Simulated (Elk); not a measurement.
## CsBr: Fourier components of the all-electron density

```
CELL_PARAMETERS angstrom
0.00000 3.66104 3.66104
3.66104 0.00000 3.66104
3.66104 3.66104 0.00000
ATOMIC_POSITIONS crystal
Cs 0.00000 0.00000 0.00000
Br 0.50000 0.50000 0.50000
```

Atoms are numbered in the order listed.

The conventional cell has a = 7.322 Å, b = 7.322 Å, c = 7.322 Å, α = 90.00°, β = 90.00°, γ = 90.00°. Cs (atom 1) is surrounded by 6 Br at 3.66 Å. Around Br (atom 2) lie 6 Cs at 3.66 Å.

The cell is the one relaxed in the Materials Project (mp-571222), not relaxed further here; entries there can be hypothetical.

Spin–orbit coupling is left out, though it moves levels of the heavy atoms by tenths of an eV or more.

The calculation used Elk 11.2.3 with local patches, DFT, PBE, all-electron APW+lo, Dirac cores, scalar-relativistic bands.

Numerical set-up: a Γ-centred 7×7×7 k mesh, Fermi–Dirac smearing of 0.0272 eV, R·Kmax = 8 on the mean sphere radius, lmax = 10, no spin polarisation; Elk's stock basis has no local orbital for empty d or f shells, so empty levels can lie too high; no run of a second program bears this one out, and levels, gaps and moments can depend on Elk's basis and start.

|F| is in electrons for the cell listed above (2 atoms), for atoms at rest (no thermal factor, no anomalous dispersion); h k l refer to that cell's reciprocal vectors, one member of each set of equal d and |F|.

Problem. List the first reflections with d and |F|.

Solution. 
```csv
h k l,count,d (Å),sin θ/λ (1/Å),F modulus (e)
0 1 0,8,4.2274,0.118,17.61
1 0 1,6,3.6610,0.137,79.24
2 1 1,12,2.5887,0.193,72.45
1 0 2,24,2.2077,0.226,15.63
0 2 0,8,2.1137,0.237,67.69
0 2 2,6,1.8305,0.273,64.12
2 -1 0,24,1.6798,0.298,14.16
2 1 -1,24,1.6373,0.305,61.25
1 1 -2,24,1.4946,0.335,58.87
3 0 0,8,1.4091,0.355,13.13
3 2 0,24,1.4091,0.355,13.12
2 -2 0,12,1.2944,0.386,55.02
```

Problem. What is F(000)?

Solution. The number of electrons in the cell, 90.

Time and hardware: the Elk run behind this (2 atoms in its input) took 54 s (wall time) on one thread (processor not recorded).
